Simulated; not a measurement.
Something may be wrong with this calculation of NbAs2.

input.yaml

```yaml
crystal:
  lattice:
    - [4.684, -1.698, 0.0]
    - [4.684, 1.698, 0.0]
    - [-3.8309299028, 0.0, 6.79325968]
  atoms:
    - { symbol: Nb, position: [0.8426, 0.8426, 0.8035] }
    - { symbol: Nb, position: [0.1574, 0.1574, 0.1965] }
    - { symbol: As, position: [0.14, 0.14, 0.528] }
    - { symbol: As, position: [0.86, 0.86, 0.472] }
    - { symbol: As, position: [0.5941, 0.5941, 0.8916] }
    - { symbol: As, position: [0.4059, 0.4059, 0.1084] }
hamiltonian:
  xc: pbesol
  pseudopotentials: { kind: paw }
kpoints:
  mp_grid: { grid: [9, 9, 4] }
scf:
  occupations: { method: fermi_dirac, width: 0.05 }
  n_extra_bands: 15
  max_iter: 5
output:
  forces: true
  stress: true
  eigenvalues: true
  dos: { projected: true, de: 0.05, nscf_kmesh: { grid: [14, 14, 6] } }
```

Potentials or basis: built-in PAW.

Run with:

```console
$ dft run input.yaml --threads 2 --pin off --max-ram 5632MiB --backend cpu --events-out ev --progress --plain --runs-dir out
```

Output:

```text
Warning: RAYON_NUM_THREADS=2 ignored (pool sized by the plan → 2); use --threads N
[... 30 lines left out ...]
Error: did not converge after 5 iterations: dr2 = 6.78e-6 (threshold 1.00e-7), under the density mixer `msr1`, which `scf.mixing.algorithm: auto` chose by the deck's other keys (type `scf.mixing.algorithm: msr1` to keep it); raise `scf.max_iter`, which need not help a stalled SCF, or adjust the mixing (`scf.mixing`) or, under a smearing, its width (`scf.occupations.width`, in either direction: another width is another result); this SCF holds its density and magnetisation to the symmetry operations that it keeps, and cannot end on a state that breaks one of them: if the state sought breaks one, re-run with `crystal.symmetry.detect: false`, without `crystal.symmetry.time_reversal: true`, on a non-collinear deck whose state breaks time reversal, with `crystal.symmetry.time_reversal: false` beside it (there exact exchange or a DFT+U term alone can polarise the run; a magnetic state wants starting moments), where the deck allows it (that run may end on another state, and need not converge either); this run sums exchange and correlation on more points than the dense box has (`basis.xc_grid`), where a deck that converges on the dense box may not converge: try another level (where the key is left out runs that use forces, runs that use the stress, dielectric runs by a finite field, finite-displacement phonons, runs of phonons.displacement_patterns under a GGA or a meta-GGA, phonons by method: dfpt, dielectric runs by the response, runs on support functions, runs on PAW files under a meta-GGA or a hybrid on one, runs at kind: all_electron or under a hybrid on a GGA, runs under a text's formulas of a gradient, and runs on PAW files that evaluate rPW86 or Becke's exchange or LYP's correlation can take a finer level, which can go by the root key accuracy; a number is taken as typed), or, where it is served, `1`, the dense box, on which forces and the stress change with where the atoms sit on the grid; a lower level also moves a field's Born charges, by the response (dielectric, § Limitations, in the input reference) or by a finite field; under a meta-GGA, try another mixer (`scf.mixing.algorithm: anderson` or `broyden`); mind that the stability of the state on which such a run converges can go unchecked at the default of `scf.lower_state_search`; see `basis.xc_grid`, Limitations — the other mixer that `auto` picks from is left to try (`scf.mixing.algorithm: broyden`); it can need more iterations, either can converge an SCF that the other leaves open, and the two can end on different states; the input reference at `scf.mixing.algorithm` says more, and from which start to try it
```

Problem. Diagnose the run.

Solution. The run did not converge. The input holds a flaw that was put in on purpose: too few SCF iterations.

A sound run on the same cell differs in these lines of the main input:
```diff
@@ -21 +20,0 @@
-  max_iter: 5
```

Time and hardware: of two timed runs behind this (inputs of 6 atoms; 1 unconverged or failed), the shorter lasted 4.2 s of wall time and the longer 18 s, on 2 threads of AMD EPYC 9R45 (Zen 5). The hosts were shared, and the program was a development build.
